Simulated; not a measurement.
# La2MgTiO6 (R-3): the equilibrium volume, part 2 of 2

At what volume is La2MgTiO6 (R-3) free of pressure?

DFT PBEsol, scalar-relativistic, plane waves, PAW. Earlier steps stand in the parts before.

### 4 Full relaxation

Contents of input.yaml:

```yaml
crystal:
  lattice:
    - [2.7868552391, 1.6089916225, 4.4522463561]
    - [-2.7868552391, 1.6089916225, 4.4522463561]
    - [0.0, -3.2179832449, 4.4522463561]
  atoms:
    - { symbol: La, position: [0.7501278145, 0.7501278145, 0.7501278145] }
    - { symbol: La, position: [0.2498721855, 0.2498721855, 0.2498721855] }
    - { symbol: Mg, position: [0.5, 0.5, 0.5] }
    - { symbol: O, position: [0.7596624186, 0.3168016212, 0.1701408393] }
    - { symbol: O, position: [0.1701408393, 0.7596624186, 0.3168016212] }
    - { symbol: O, position: [0.3168016212, 0.1701408393, 0.7596624186] }
    - { symbol: O, position: [0.2403375814, 0.6831983788, 0.8298591607] }
    - { symbol: O, position: [0.6831983788, 0.8298591607, 0.2403375814] }
    - { symbol: O, position: [0.8298591607, 0.2403375814, 0.6831983788] }
    - { symbol: Ti, position: [0.0, 0.0, 0.0] }
basis:
  ecutwfc: 420
kpoints:
  mp_grid: { grid: [6, 6, 6] }
hamiltonian:
  xc: pbesol
scf:
  occupations: { method: gaussian, width: 0.02 }
output:
  forces: true
  stress: true
  eigenvalues: true
relax:
  adjacent_minimum: "off"
  f_tol: 0.005
  max_steps: 80
  cell: { stress_tol: 0.05 }
```

The run is started by

```sh
$ dft run input.yaml --threads 8 --pin off --max-ram 14336MiB --backend cpu --events-out ev --progress --plain --runs-dir out
```

Output:

```text
Warning: RAYON_NUM_THREADS=8 ignored (pool sized by the plan → 8); use --threads N
Engine: dft, aarch64-unknown-linux-gnu
Pseudopotentials: kind: paw
Pseudopotential: La, paw, valence charge 11, recommended cutoff 420 eV (normal), La.paw
Pseudopotential: Mg, paw, valence charge 10, recommended cutoff 420 eV (normal), Mg.paw
Pseudopotential: O, paw, valence charge 6, recommended cutoff 420 eV (normal), O.paw
Pseudopotential: Ti, paw, valence charge 12, recommended cutoff 420 eV (normal), Ti.paw
Functional definition: PBEsol
  exchange = pbesol_x
  correlation = pbesol_c
Crystal: 10 atoms, lattice volume = 119.784 Å³
Basis set: ecut = 420 eV, 2343 PW (Γ), exchange–correlation on 80×80×80 points (8 copies of the dense FFT grid, shifted against one another)
Bands: 50, of which v1, the nominal top of the filled ones, is band 40 counted from 1 (39 counted from 0)
Symmetry: 6 space group operations
Space group: R-3 (ITA 148), of the structure as read, at distance tolerance 4.9e-5 Å
k-points: 40 of 216
Non-local potential: La, projectors of the file, l = 0: 3, l = 1: 2, l = 2: 2, l = 3: 3
Non-local potential: Mg, projectors of the file, l = 0: 3, l = 1: 2, l = 2: 1
Non-local potential: O, projectors of the file, l = 0: 2, l = 1: 2, l = 2: 1
Non-local potential: Ti, projectors of the file, l = 0: 3, l = 1: 2, l = 2: 3, l = 3: 1
PAW form: soft (Blöchl's): semilocal exchange-correlation on the pseudo side does not see the compensation charge
PAW frozen core: La, regenerated for the run's functional, and the local potential with it (the file was generated under x = pbe(κ = 0.804, μ = 0.2195149727645171), c = pbe(β = 0.06672455060314922))
PAW frozen core: Mg, regenerated for the run's functional, and the local potential with it (the file was generated under x = pbe(κ = 0.804, μ = 0.2195149727645171), c = pbe(β = 0.06672455060314922))
PAW frozen core: O, regenerated for the run's functional, and the local potential with it (the file was generated under x = pbe(κ = 0.804, μ = 0.2195149727645171), c = pbe(β = 0.06672455060314922))
PAW frozen core: Ti, regenerated for the run's functional, and the local potential with it (the file was generated under x = pbe(κ = 0.804, μ = 0.2195149727645171), c = pbe(β = 0.06672455060314922))
PAW one-centre angular grid: La, 590 points (default); XC on 64 Gauss nodes
PAW one-centre angular grid: Mg, 110 points (default); XC on 64 Gauss nodes
PAW one-centre angular grid: O, 110 points (default); XC on 64 Gauss nodes
PAW one-centre angular grid: Ti, 590 points (default); XC on 64 Gauss nodes
Initial density: superposition of atomic densities (neutral atoms: chi_scale 0, normalization atom), corrected by the library's trained network
Initial wavefunctions: pseudopotential atomic-orbital guess
Functional: x = pbesol(κ = 0.804, μ = 0.12345679012345678), c = pbesol(β = 0.046)
SCF iter   1: F=—  HF=-20091.654738 eV  |F-HF|=—  |Δ(HF+E_count)|=         —  Δρ=1.65e-2  dr2=2.72e-1  ethr=1.77e-3  ⟨swp⟩=5.2  Hψ=7236  notcnv=0
preconditioner: auto → Resta (q_TF=auto, 2.551 Å⁻¹)  ε∞=6.2  [insulator: Δε(μ)=3.096 eV  Ē_g=11.509 eV  σ=0.020 eV  W_gap=1.00  n_scr=26 (ndim 8)  ℏωp=26.3 eV  f_vac=0.000  D(μ)=0.00/eV (n_scr^D=0)  ε∞_Penn≈6.2]
SCF iter   2: F=—  HF=-20091.590593 eV  |F-HF|=—  |Δ(HF+E_count)|=   6.41e-2  Δρ=2.47e-3  dr2=4.94e-3  ethr=3.41e-4  ⟨swp⟩=3.0  Hψ=3687  notcnv=0  defer=148
SCF iter   3: F=—  HF=-20091.590539 eV  |F-HF|=—  |Δ(HF+E_count)|=   5.41e-5  Δρ=1.33e-3  dr2=1.25e-3  ethr=6.18e-6  ⟨swp⟩=2.3  Hψ=3356  notcnv=0  defer=150
SCF iter   4: F=—  HF=-20091.590808 eV  |F-HF|=—  |Δ(HF+E_count)|=   2.70e-4  Δρ=1.86e-4  dr2=3.35e-5  ethr=1.57e-6  ⟨swp⟩=3.2  Hψ=3686  notcnv=0  defer=150
SCF iter   5: F=—  HF=-20091.590819 eV  |F-HF|=—  |Δ(HF+E_count)|=   1.05e-5  Δρ=4.63e-5  dr2=2.05e-6  ethr=4.19e-8  ⟨swp⟩=2.0  Hψ=3048  notcnv=0  defer=150
SCF iter   6: F=—  HF=-20091.590820 eV  |F-HF|=—  |Δ(HF+E_count)|=   1.45e-6  Δρ=1.07e-5  dr2=1.21e-7  ethr=2.56e-9  ⟨swp⟩=2.0  Hψ=3455  notcnv=0  defer=150
SCF iter   7: F=-20091.590820 eV  HF=-20091.590820 eV  |F-HF|=4.19e-9  |Δ(HF+E_count)|=   3.59e-8  Δρ=2.93e-6  dr2=1.06e-8  ethr=1.25e-10  ⟨swp⟩=11.8  Hψ=9140  notcnv=0
SCF 1 converged in 7 iterations: F = -20091.590820 eV  dr2 = 1.06e-8
relax step   1: F+E_penalty+E_count = -20091.59082033 eV  Δ(F+E_penalty+E_count) = +0.000e0 eV  max|allowed force component| = 2.186e-2 eV/Å  Δτ_max = 0.0000 Å  P = -0.165 GPa  Ω = 119.784 Å³  (7 SCF iters, dr2 threshold 1.00e-7 eV, accepted)
Crystal: 10 atoms, lattice volume = 119.689 Å³
Basis set: ecut = 420 eV, 2331 PW (Γ), exchange–correlation on 80×80×80 points (8 copies of the dense FFT grid, shifted against one another)
Initial density: handed on by an earlier stage of this run
Initial wavefunctions: those handed on with the density
iter 1 solved again at ethr=1.06e-7 eV; its pass at ethr=3.10e-3 eV (dr2=8.46e-5 eV) is discarded
SCF iter   1: F=—  HF=-20091.591406 eV  |F-HF|=—  |Δ(HF+E_count)|=         —  Δρ=2.12e-4  dr2=8.22e-5  ethr=1.06e-7  ⟨swp⟩=2.6  Hψ=9761  notcnv=0
preconditioner: auto → Resta (q_TF=auto, 2.551 Å⁻¹)  ε∞=6.1  [insulator: Δε(μ)=3.275 eV  Ē_g=11.635 eV  σ=0.020 eV  W_gap=1.00  n_scr=26 (ndim 8)  ℏωp=26.3 eV  f_vac=0.000  D(μ)=0.00/eV (n_scr^D=0)  ε∞_Penn≈6.1]
SCF iter   2: F=—  HF=-20091.591384 eV  |F-HF|=—  |Δ(HF+E_count)|=   2.26e-5  Δρ=1.02e-4  dr2=2.33e-5  ethr=1.03e-7  ⟨swp⟩=2.7  Hψ=3007  notcnv=0
SCF iter   3: F=—  HF=-20091.591377 eV  |F-HF|=—  |Δ(HF+E_count)|=   6.87e-6  Δρ=3.71e-5  dr2=1.72e-6  ethr=2.91e-8  ⟨swp⟩=2.0  Hψ=2960  notcnv=0
iter 4 did not close the SCF: its close was put off for the readings that it lacked (scf_convergence_deferred on its scf_iter line)
SCF iter   4: F=-20091.591377 eV  HF=-20091.591377 eV  |F-HF|=2.01e-8  |Δ(HF+E_count)|=   3.82e-7  Δρ=1.01e-5  dr2=1.11e-7  ethr=2.15e-9  ⟨swp⟩=2.1  Hψ=2881  notcnv=0
iter 5 did not close the SCF: its close was put off for the readings that it lacked (scf_convergence_deferred on its scf_iter line)
SCF iter   5: F=-20091.591377 eV  HF=-20091.591377 eV  |F-HF|=0.00e0  |Δ(HF+E_count)|=   1.62e-9  Δρ=1.95e-6  dr2=3.77e-9  ethr=1.39e-10  ⟨swp⟩=2.0  Hψ=3225  notcnv=0
SCF iter   6: F=-20091.591377 eV  HF=-20091.591377 eV  |F-HF|=0.00e0  |Δ(HF+E_count)|=  8.88e-10  Δρ=4.96e-7  dr2=2.23e-10  ethr=4.71e-12  ⟨swp⟩=4.0  Hψ=6982  notcnv=0
SCF 2 converged in 6 iterations: F = -20091.591377 eV  dr2 = 2.23e-10
relax step   2: F+E_penalty+E_count = -20091.59137661 eV  Δ(F+E_penalty+E_count) = -5.563e-4 eV  max|allowed force component| = 1.527e-2 eV/Å  Δτ_max = 0.0016 Å  P = -0.039 GPa  Ω = 119.689 Å³  energy of the carried Pulay correction = +3.748e-4 eV  (6 SCF iters, dr2 threshold 1.24e-7 eV, accepted)
Crystal: 10 atoms, lattice volume = 119.619 Å³
iter 1 solved again at ethr=2.25e-8 eV; its pass at ethr=3.10e-3 eV (dr2=1.80e-5 eV) is discarded
SCF iter   1: F=—  HF=-20091.591732 eV  |F-HF|=—  |Δ(HF+E_count)|=         —  Δρ=1.23e-4  dr2=1.78e-5  ethr=2.25e-8  ⟨swp⟩=2.8  Hψ=9720  notcnv=0
preconditioner: auto → Resta (q_TF=auto, 2.551 Å⁻¹)  ε∞=6.1  [insulator: Δε(μ)=3.270 eV  Ē_g=11.636 eV  σ=0.020 eV  W_gap=1.00  n_scr=26 (ndim 8)  ℏωp=26.3 eV  f_vac=0.000  D(μ)=0.00/eV (n_scr^D=0)  ε∞_Penn≈6.1]
SCF iter   2: F=—  HF=-20091.591723 eV  |F-HF|=—  |Δ(HF+E_count)|=   8.43e-6  Δρ=6.03e-5  dr2=4.44e-6  ethr=2.23e-8  ⟨swp⟩=2.5  Hψ=2996  notcnv=0
SCF iter   3: F=—  HF=-20091.591722 eV  |F-HF|=—  |Δ(HF+E_count)|=   1.12e-6  Δρ=1.69e-5  dr2=3.50e-7  ethr=5.55e-9  ⟨swp⟩=2.0  Hψ=2930  notcnv=0
iter 4 did not close the SCF: its close was put off for the readings that it lacked (scf_convergence_deferred on its scf_iter line)
SCF iter   4: F=-20091.591722 eV  HF=-20091.591722 eV  |F-HF|=1.09e-8  |Δ(HF+E_count)|=   7.34e-8  Δρ=4.41e-6  dr2=2.62e-8  ethr=4.38e-10  ⟨swp⟩=2.0  Hψ=2756  notcnv=0
iter 5 did not close the SCF: its close was put off for the readings that it lacked (scf_convergence_deferred on its scf_iter line)
SCF iter   5: F=-20091.591722 eV  HF=-20091.591722 eV  |F-HF|=5.02e-10  |Δ(HF+E_count)|=   5.26e-9  Δρ=9.16e-7  dr2=1.07e-9  ethr=3.28e-11  ⟨swp⟩=2.0  Hψ=3481  notcnv=0
SCF iter   6: F=-20091.591722 eV  HF=-20091.591722 eV  |F-HF|=4.00e-11  |Δ(HF+E_count)|=  2.07e-10  Δρ=2.66e-7  dr2=9.34e-11  ethr=1.34e-12  ⟨swp⟩=2.4  Hψ=6068  notcnv=0
SCF 3 converged in 6 iterations: F = -20091.591722 eV  dr2 = 9.34e-11
relax step   3: F+E_penalty+E_count = -20091.59172220 eV  Δ(F+E_penalty+E_count) = -3.456e-4 eV  max|allowed force component| = 6.513e-3 eV/Å  Δτ_max = 0.0010 Å  P = +0.030 GPa  Ω = 119.619 Å³  energy of the carried Pulay correction = +6.497e-4 eV  (6 SCF iters, dr2 threshold 4.40e-8 eV, accepted)
Crystal: 10 atoms, lattice volume = 119.617 Å³
iter 1 solved again at ethr=1.15e-8 eV; its pass at ethr=3.10e-3 eV (dr2=9.16e-6 eV) is discarded
SCF iter   1: F=—  HF=-20091.591755 eV  |F-HF|=—  |Δ(HF+E_count)|=         —  Δρ=6.69e-5  dr2=9.16e-6  ethr=1.15e-8  ⟨swp⟩=2.0  Hψ=8631  notcnv=0
preconditioner: auto → Resta (q_TF=auto, 2.551 Å⁻¹)  ε∞=6.1  [insulator: Δε(μ)=3.268 eV  Ē_g=11.634 eV  σ=0.020 eV  W_gap=1.00  n_scr=26 (ndim 8)  ℏωp=26.3 eV  f_vac=0.000  D(μ)=0.00/eV (n_scr^D=0)  ε∞_Penn≈6.1]
SCF iter   2: F=—  HF=-20091.591747 eV  |F-HF|=—  |Δ(HF+E_count)|=   7.34e-6  Δρ=3.75e-5  dr2=3.02e-6  ethr=1.14e-8  ⟨swp⟩=2.0  Hψ=2955  notcnv=0
SCF iter   3: F=—  HF=-20091.591749 eV  |F-HF|=—  |Δ(HF+E_count)|=   1.34e-6  Δρ=8.92e-6  dr2=8.91e-8  ethr=3.78e-9  ⟨swp⟩=2.0  Hψ=2960  notcnv=0
SCF iter   4: F=—  HF=-20091.591749 eV  |F-HF|=—  |Δ(HF+E_count)|=   1.67e-8  Δρ=3.12e-6  dr2=1.05e-8  ethr=1.11e-10  ⟨swp⟩=2.0  Hψ=3278  notcnv=0
iter 5 did not close the SCF: its close was put off for the readings that it lacked (scf_convergence_deferred on its scf_iter line)
SCF iter   5: F=-20091.591749 eV  HF=-20091.591749 eV  |F-HF|=3.64e-12  |Δ(HF+E_count)|=  7.02e-10  Δρ=5.95e-7  dr2=4.59e-10  ethr=1.31e-11  ⟨swp⟩=2.0  Hψ=2748  notcnv=0
SCF iter   6: F=-20091.591749 eV  HF=-20091.591749 eV  |F-HF|=3.64e-12  |Δ(HF+E_count)|=  8.00e-11  Δρ=1.40e-7  dr2=2.04e-11  ethr=1.00e-12  ⟨swp⟩=3.0  Hψ=6981  notcnv=0
SCF 4 converged in 6 iterations: F = -20091.591749 eV  dr2 = 2.04e-11
relax step   4: F+E_penalty+E_count = -20091.59174856 eV  Δ(F+E_penalty+E_count) = -2.636e-5 eV  max|allowed force component| = 3.634e-3 eV/Å  Δτ_max = 0.0006 Å  P = +0.015 GPa  Ω = 119.617 Å³  energy of the carried Pulay correction = +6.561e-4 eV  (6 SCF iters, dr2 threshold 2.65e-9 eV, accepted)
Initial wavefunctions: pseudopotential atomic-orbital guess (no wavefunctions were taken with the density)
iter 1 solved again at ethr=8.63e-8 eV; its pass at ethr=3.10e-3 eV (dr2=6.90e-5 eV) is discarded
SCF iter   1: F=—  HF=-20091.591244 eV  |F-HF|=—  |Δ(HF+E_count)|=         —  Δρ=1.05e-5  dr2=1.80e-8  ethr=8.63e-8  ⟨swp⟩=4.1  Hψ=13532  notcnv=0
eigensolver tolerance schedule: the retry pair's looser diagonalisation over-reported the residual by 3834.51 of it (diagonalisation noise at 0.12 of the residual, at the tolerance the schedule requests for it); recorded, not acted on — ethr = c·dr2/N_el stays at c = 1.0e-1
preconditioner: auto → Resta (q_TF=auto, 2.551 Å⁻¹)  ε∞=6.1  [insulator: Δε(μ)=3.268 eV  Ē_g=11.633 eV  σ=0.020 eV  W_gap=1.00  n_scr=26 (ndim 8)  ℏωp=26.3 eV  f_vac=0.000  D(μ)=0.00/eV (n_scr^D=0)  ε∞_Penn≈6.1]
SCF iter   2: F=—  HF=-20091.591238 eV  |F-HF|=—  |Δ(HF+E_count)|=   5.76e-6  Δρ=5.14e-6  dr2=3.87e-9  ethr=2.25e-11  ⟨swp⟩=3.0  Hψ=4600  notcnv=0
SCF iter   3: F=—  HF=-20091.591238 eV  |F-HF|=—  |Δ(HF+E_count)|=   7.47e-9  Δρ=8.03e-7  dr2=1.36e-10  ethr=4.84e-12  ⟨swp⟩=2.1  Hψ=2839  notcnv=0
iter 4 did not close the SCF: its close was put off for the readings that it lacked (scf_convergence_deferred on its scf_iter line)
SCF iter   4: F=-20091.591238 eV  HF=-20091.591238 eV  |F-HF|=1.46e-11  |Δ(HF+E_count)|=  2.00e-10  Δρ=1.33e-7  dr2=1.06e-11  ethr=1.00e-12  ⟨swp⟩=1.2  Hψ=2154  notcnv=0
iter 5 did not close the SCF: its close was put off for the readings that it lacked (scf_convergence_deferred on its scf_iter line)
SCF iter   5: F=-20091.591238 eV  HF=-20091.591238 eV  |F-HF|=7.28e-12  |Δ(HF+E_count)|=    0.00e0  Δρ=4.13e-8  dr2=1.05e-12  ethr=1.00e-12  ⟨swp⟩=1.0  Hψ=2000  notcnv=0
iter 6 did not close the SCF: its close was put off for the readings that it lacked (scf_convergence_deferred on its scf_iter line)
SCF iter   6: F=-20091.591238 eV  HF=-20091.591238 eV  |F-HF|=3.64e-12  |Δ(HF+E_count)|=  7.28e-12  Δρ=9.79e-9  dr2=1.27e-13  ethr=1.00e-12  ⟨swp⟩=1.0  Hψ=2000  notcnv=0
iter 7 did not close the SCF: its close was put off for the readings that it lacked (scf_convergence_deferred on its scf_iter line)
SCF iter   7: F=-20091.591238 eV  HF=-20091.591238 eV  |F-HF|=7.28e-12  |Δ(HF+E_count)|=  7.28e-12  Δρ=4.77e-9  dr2=3.08e-14  ethr=1.00e-12  ⟨swp⟩=1.0  Hψ=2000  notcnv=0
SCF iter   8: F=-20091.591238 eV  HF=-20091.591238 eV  |F-HF|=3.64e-12  |Δ(HF+E_count)|=  3.64e-12  Δρ=1.19e-9  dr2=1.30e-15  ethr=1.00e-12  ⟨swp⟩=2.9  Hψ=5681  notcnv=0
SCF 5 converged in 8 iterations: F = -20091.591238 eV  dr2 = 1.30e-15
relax step   5: F+E_penalty+E_count = -20091.59123801 eV  Δ(F+E_penalty+E_count) = +5.105e-4 eV  max|allowed force component| = 3.646e-3 eV/Å  Δτ_max = 0.0000 Å  P = +0.005 GPa  Ω = 119.617 Å³  stress off target by 1.47e-2 GPa  SCF on the basis re-selected at this cell (its energy is not comparable with the rows above)  (8 SCF iters)
basis re-selected at this cell: Δ(F+E_penalty+E_count) = +5.105e-4 eV, ΔP = -0.010 GPa vs the last step (what re-selecting the basis moved, of the pressure what is left beyond the Pulay correction that the steps carried, after the strain that the cell walked since its last selection, with what the two solves' SCF thresholds leave and, on support functions, any second-order correction that the steps lacked; it is no measure of the basis error at this ecutwfc). This SCF's stress stands 1.47e-2 GPa from its target on what of the cell is left free (relax.cell.stress_tol is 5.00e-2 GPa) and its largest allowed force component is 3.65e-3 eV/Å (relax.f_tol is 5.00e-3 eV/Å): within both
SCF converged after 8 iterations
Free energy (F): -20091.591238 eV
Harris-Foulkes:  -20091.591238 eV  (|F-HF|=3.64e-12)
Internal energy: -20091.591238 eV  (E = F + TS)
E sigma→0 (E₀):  -20091.591238 eV
Fermi energy:    12.426750 eV
--- Per-component energies (eV) ---
  E_band       = -369.242334
  E_kinetic    = 1791.485612
  E_local      = -4608.702936  (includes V_loc(G=0)·N_el)
  E_nonlocal   = 584.119046
  E_hartree    = 1713.091376
  E_xc         = -847.428021
  E_vxc        = -1025.150278  (∫ρ·V_xc dr)
  E_paw        = -12872.946956  (= ΣΔE_a)
  E_vpaw       = -537.191353  (= ΣTr[D̂ρ^β])
  E_aug_tail   = 0.014823  (compensation charges beyond the density's cutoff)
  E_ewald      = -5851.973175
  E_core_change = 0.748993  (= ΣΔE_core)
  E_smearing   = -0.000000  (= −TS)
  E_closure    = -0.000000  (closes the sum)
  Σ components = -20091.591238   (vs F -20091.591238, Δ=0.00e0)
--- Forces (eV/Å), atoms counted from 1 ---
  atom   1  La     0.00000000    -0.00000000    -0.00173200
  atom   2  La    -0.00000000     0.00000000     0.00173200
  atom   3  Mg     0.00000000     0.00000000    -0.00000000
  atom   4  O      0.00260642    -0.00270535    -0.00141036
  atom   5  O      0.00103969     0.00360990    -0.00141036
  atom   6  O     -0.00364611    -0.00090455    -0.00141036
  atom   7  O     -0.00260642     0.00270535     0.00141036
  atom   8  O      0.00364611     0.00090455     0.00141036
  atom   9  O     -0.00103969    -0.00360990     0.00141036
  atom  10  Ti     0.00000000     0.00000000     0.00000000
  max |Σ_I F_I| component: 4.77e-18 eV/Å
--- Stress (GPa, compression-positive) ---
        0.000344       0.000000       0.000000
       -0.000000       0.000344       0.000000
        0.000000       0.000000       0.014678
  P = ⅓ Tr σ = 0.0051 GPa (0.051 kbar)
--- Band table (eV; the first three rows and the last of 40) ---
  k-point 0: bands = ["-60.9008", "-44.9151", "-27.8788", "-27.8550", "-27.8550", "-21.3639", "-21.3446", "-21.3446", "-19.2987", "-19.1177", "-6.1296", "-5.8295", "-5.8295", "-5.5333", "-5.5333", "-5.0619", "-3.3940", "-2.8621", "-2.6810", "-2.6810", "-2.5212", "-2.5212", "6.2724", "8.0065", "8.0065", "8.1356", "8.1356", "8.1894", "8.2832", "8.2832", "8.3004", "9.2267", "9.5857", "9.5857", "9.8655", "9.9137", "9.9137", "10.5105", "10.5105", "10.7927", "14.1362", "14.2753", "14.2753", "15.2450", "15.2450", "15.5222", "15.5222", "15.5526", "15.6268", "15.6464"]
  k-point 1: bands = ["-60.9008", "-44.9151", "-27.8788", "-27.8550", "-27.8550", "-21.3642", "-21.3460", "-21.3446", "-19.2833", "-19.1286", "-6.2899", "-5.9128", "-5.8409", "-5.6256", "-5.3900", "-5.0954", "-3.3081", "-2.9514", "-2.5396", "-2.5089", "-2.4593", "-2.3887", "6.4127", "7.7099", "7.7340", "7.8550", "7.9361", "8.1145", "8.1775", "8.4505", "8.5193", "9.0855", "9.2489", "9.5866", "9.8612", "10.0429", "10.0905", "10.2524", "10.5468", "10.7119", "14.1687", "14.2671", "14.3737", "15.2861", "15.3104", "15.4782", "15.5251", "15.6043", "15.6306", "15.6581"]
  k-point 2: bands = ["-60.9008", "-44.9151", "-27.8789", "-27.8551", "-27.8550", "-21.3649", "-21.3487", "-21.3447", "-19.2451", "-19.1579", "-6.4774", "-6.1383", "-5.8941", "-5.6670", "-5.3328", "-5.0849", "-3.1466", "-2.9860", "-2.3887", "-2.3308", "-2.1676", "-2.1409", "6.6041", "7.0894", "7.4654", "7.5621", "7.7161", "7.9428", "8.1198", "8.3770", "8.6872", "8.9039", "9.1490", "9.4098", "9.6786", "9.9187", "9.9659", "10.2572", "10.5952", "10.6180", "14.1883", "14.2590", "14.5239", "15.3907", "15.4044", "15.4654", "15.5232", "15.5965", "15.6330", "15.6908"]
  k-point 39: bands = ["-60.9008", "-44.9151", "-27.8790", "-27.8550", "-27.8550", "-21.3710", "-21.3449", "-21.3449", "-19.2019", "-19.1950", "-6.2008", "-5.9462", "-5.8949", "-5.8949", "-5.6459", "-5.6459", "-2.4675", "-2.4675", "-2.3372", "-2.3369", "-2.3136", "-2.3136", "6.8428", "7.0972", "7.3863", "7.3863", "8.1551", "8.1551", "8.1624", "8.5147", "8.5147", "8.5409", "9.2728", "9.2728", "9.6424", "9.7033", "9.7856", "9.7856", "10.0373", "10.0373", "14.4173", "14.4746", "14.4746", "15.5601", "15.5627", "15.5627", "15.5651", "15.5651", "15.6710", "15.6840"]
--- Relaxed structure (4 steps of the walk, 4 accepted, 1 SCFs on fresh bases) ---
  F+E_penalty+E_count = -20091.59123801 eV   max|allowed force component| = 3.646e-3 eV/Å   (the final SCF, on the basis selected at the relaxed cell)
  cell:  # Å, volume = 119.6170 Å³
    - [2.784753088303737, 1.6077779451754728, 4.4527573113754775]
    - [-2.784753088303737, 1.6077779451754728, 4.4527573113754775]
    - [5.772945248236825e-20, -3.21555589030094, 4.452757311393532]
  atoms:
    - { symbol: La, position: [0.7500193090058371, 0.7500193090058371, 0.7500193090058372] }
    - { symbol: La, position: [0.24998069099416292, 0.24998069099416292, 0.24998069099416295] }
    - { symbol: Mg, position: [0.5000000000000001, 0.5000000000000001, 0.5000000000000001] }
    - { symbol: O, position: [0.7593205343653583, 0.3166892753399899, 0.1706114459784732] }
    - { symbol: O, position: [0.17061144597847328, 0.7593205343653582, 0.3166892753399899] }
    - { symbol: O, position: [0.31668927533999, 0.17061144597847328, 0.7593205343653585] }
    - { symbol: O, position: [0.24067946563464165, 0.6833107246600101, 0.829388554021527] }
    - { symbol: O, position: [0.6833107246600102, 0.8293885540215269, 0.2406794656346417] }
    - { symbol: O, position: [0.8293885540215268, 0.2406794656346416, 0.6833107246600101] }
    - { symbol: Ti, position: [-6.146275535195874e-21, 1.6345532447192268e-21, 4.587821668570368e-21] }
```

Wall time 13 s (8 threads of Arm Neoverse V1, shared host); peak memory 0.79 GiB.

The steps of the relaxation:

| step | energy from step 1 (meV/atom) | largest force component (eV/Å) | pressure (GPa) | volume (Å³/atom) |
| --- | --- | --- | --- | --- |
| 1 | 0.0 | 0.022 | -0.16 | 11.978 |
| 2 | -0.1 | 0.015 | -0.04 | 11.969 |
| 3 | -0.1 | 0.007 | 0.03 | 11.962 |
| 4 | -0.1 | 0.004 | 0.01 | 11.962 |
| 5 | 0.0 | 0.004 | 0.01 | 11.962 |

Step 1 is the start. Step 5 repeats the geometry before it on a plane-wave basis chosen anew for the final cell, which shifts the energy by +0.1 meV/atom.

Result: volume 11.962 Å³/atom, pressure 0.01 GPa, gap on the mesh 3.27 eV.

### 5 The way to zero pressure

| step | level | mesh | relaxed | volume (Å³/atom) | pressure (GPa) |
| --- | --- | --- | --- | --- | --- |
| 2 | PBEsol | 6×6×6 | nothing | 12.570 | -8.02 |
| 3 | PBEsol | 6×6×6 | all | 11.978 | -0.16 |
| 4 | PBEsol | 6×6×6 | all | 11.962 | 0.01 |

How the cell compares, before and after:

| cell as typed | before | after | change |
| --- | --- | --- | --- |
| a (Å) | 5.593 | 5.492 | -1.8 % |
| b (Å) | 5.593 | 5.492 | -1.8 % |
| c (Å) | 5.593 | 5.492 | -1.8 % |
| α (°) | 60.70 | 60.93 | +0.23° |
| β (°) | 60.70 | 60.93 | +0.23° |
| γ (°) | 60.70 | 60.93 | +0.23° |
| volume (Å³/atom) | 12.570 | 11.962 | -4.8 % |
| shortest distance (Å) | 1.981 | 1.949 | -1.6 % |
| space group | R-3 | R-3 | same |

### 6 What came out

The summary covers parts 1 to 2. Changes of volume or cell count from the first structure of part 1.

| quantity | value |
| --- | --- |
| volume | 11.962 Å³/atom |
| pressure | 0.01 GPa |
| conventional cell | a = 5.570 Å, b = 5.570 Å, c = 13.358 Å, α = 90.00°, β = 90.00°, γ = 120.00° |
| gap on the mesh | 3.27 eV |

From the first run shown, the volume went from 12.57 to 11.96 Å³/atom (-4.8 %) in 3 runs, where the pressure is zero within 0.01 GPa.

The gaps are Kohn-Sham values of a semilocal functional, not quasiparticle or optical gaps. Such gaps usually fall short of the measured ones.
